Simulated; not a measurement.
## Strain response of HfOs

Theory: DFT PBEsol, scalar-relativistic, plane waves, PAW. (420 eV cutoff, 16×16×16 k-mesh, Gaussian smearing of 0.10 eV, no spin polarisation)

Starting point, cell and atoms relaxed:

```
Hf Os
1.0
     3.22415    0.00000    0.00000
     0.00000    3.22415    0.00000
     0.00000    0.00000    3.22415
Hf Os
1 1
Direct
  0.00000 0.00000 0.00000
  0.50000 0.50000 0.50000
```

Deformation: all cell vectors scaled alike, the atoms relaxed, all within the symmetry that the strain leaves. Energies are extrapolated to zero smearing.

Spin–orbit coupling is left out, which can shift energies with elements as heavy as these.

| strain (%) | ΔE (meV/atom) | a (Å) | b (Å) | c (Å) |
| --- | --- | --- | --- | --- |
| -4.5 | 264.5 | 3.079 | 3.079 | 3.079 |
| -3.0 | 112.6 | 3.127 | 3.127 | 3.127 |
| -1.5 | 27.2 | 3.176 | 3.176 | 3.176 |
| +0.0 | 0.0 | 3.224 | 3.224 | 3.224 |
| +1.5 | 23.9 | 3.273 | 3.273 | 3.273 |
| +3.0 | 91.8 | 3.321 | 3.321 | 3.321 |
| +4.5 | 197.6 | 3.369 | 3.369 | 3.369 |

Q: What stiffness (1/V) d²E/dε² at zero strain does a cubic fit over all points give?

A: A cubic fit gives (1/V) d²E/dε² = 2183 GPa at zero strain (nine times the bulk modulus at fixed shape).

Run times: 7 of the runs behind this (PBEsol single point; inputs of 2 atoms) took 5.6 to 8.9 s of wall time each (median 6.7 s), on one thread of Arm Neoverse V1 or Intel Xeon Platinum 8375C (Ice Lake). The hosts were shared with other jobs. The program was a development build.
